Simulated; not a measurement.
Input and command of a calculation (plane waves; scalar-relativistic PAW potentials unless the input names others):

```yaml
crystal:
  lattice:
    - [3.9214598363, 0.0, 0.0]
    - [-1.9607299181, 3.3960838381, 0.0]
    - [0.0, 0.0, 4.7582049401]
  atoms:
    - { symbol: Al, position: [0.0, 0.0, 0.0] }
    - { symbol: Al, position: [0.3333333333, 0.6666666667, 0.64603459] }
    - { symbol: Al, position: [0.6666666667, 0.3333333333, 0.35396541] }
    - { symbol: Ni, position: [0.3333333333, 0.6666666667, 0.147444812] }
    - { symbol: Ni, position: [0.6666666667, 0.3333333333, 0.852555188] }
basis:
  ecutwfc: 420
kpoints:
  mp_grid: { grid: [12, 12, 8] }
hamiltonian:
  xc: lda+u
scf:
  occupations: { method: gaussian, width: 0.1 }
  max_iter: 75
output:
  forces: true
  eigenvalues: true
  stress: true
```

```bash
dft run input.yaml --threads 1 --pin off --max-ram 2560MiB --backend cpu --events-out ev --progress --plain --runs-dir out
```

Question: What will the program do with this input?

Answer: The program refuses it, because of an unknown functional (hamiltonian.xc: "pbe" → "lda+u"). With the sound run's settings it is accepted.

Abridged log:
```
Error: YAML parse error: error: line 17 column 7: hamiltonian.xc: unknown variant `lda+u`, expected one of `lda`, `lda-pw`, `pw92`, `pbe`, `pbesol`, `rpbe`, `revpbe`, `blyp`, `pbe0`, `revpbe0`, `b3lyp`, `b3lyp5`, `hse06`, `wpbeh`, `hiss`, `lc_wpbe`, `cam_b3lyp`, `hf`, `r2scan`, `r2scanh`, `r2scan0`, `r2scan50`
  --> <input>:17:7
   |
15 |   mp_grid: { grid: [12, 12, 8] }
16 | hamiltonian:
17 |   xc: lda+u
   |       ^ hamiltonian.xc: unknown variant `lda+u`, expected one of `lda`, `lda-pw`, `pw92`, `pbe`, `pbesol`, `rpbe`, `revpbe`, `blyp`, `pbe0`, `revpbe0`, `b3lyp`, `b3lyp5`, `hse06`, `wpbeh`, `hiss`, `lc_wpbe`, `cam_b3lyp`, `hf`, `r2scan`, `r2scanh`, `r2scan0`, `r2scan50`
18 | scf:
19 |   occupations: { method: gaussian, width: 0.1 }
   |
```